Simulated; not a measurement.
# Equilibrium volume of Co by functional

```xyz
1
Lattice="0.0000 1.7567 1.7567 1.7567 0.0000 1.7567 1.7567 1.7567 0.0000" Properties=species:S:1:pos:R:3 pbc="T T T"
Co    0.0000    0.0000    0.0000
```

The cell is the one relaxed in the Materials Project (mp-102), not relaxed further here; entries there can be hypothetical.

All-electron LAPW, scalar-relativistic.

The runs use a Γ-centred 18×18×18 k mesh, Fermi–Dirac smearing of 0.05 eV, basis error target 1 meV/atom, spin-polarised from start moments Co 2 μB.

With PBE, a Birch–Murnaghan fit over five volumes gives V0 = 10.89 Å³/atom, B0 = 211.2 GPa and B0′ = 5.85. At the listed cell (10.84 Å³/atom) the functionals give these pressures:

```json
{"functional": "PBE", "P (GPa)": "1.01"}
{"functional": "LDA", "P (GPa)": "-17.16"}
{"functional": "PBEsol", "P (GPa)": "-9.13"}
{"functional": "r²SCAN", "P (GPa)": "0.27"}
```

(1) Taking the stiffness at this cell, B = B0 + B0′P = 217.1 GPa, to hold for all functionals, estimate each one's zero-pressure volume for this shape.

Results:

(1) Murnaghan's form from the cell, V0 = V (1 − B0′P/B)^(−1/B0′), gives LDA 10.16, PBEsol 10.44, r²SCAN 10.85 Å³/atom, against 10.89 for PBE; in length, LDA -2.3 %, PBEsol -1.4 %, r²SCAN -0.1 % from PBE. Each functional's own stiffness differs, by 20 to 30 % at times, and the shifts of volume are uncertain by as much.

Cost: 8 timed runs behind this needed 26 to 79 s of wall time each (median 28 s), on one thread of Arm Neoverse V1 or Arm Neoverse V2. Launch command: `dft run input.yaml --threads 1 --pin off --max-ram 3072MiB --backend cpu --events-out ev --progress --plain --runs-dir out`. The hosts were shared, and the program was a development build.
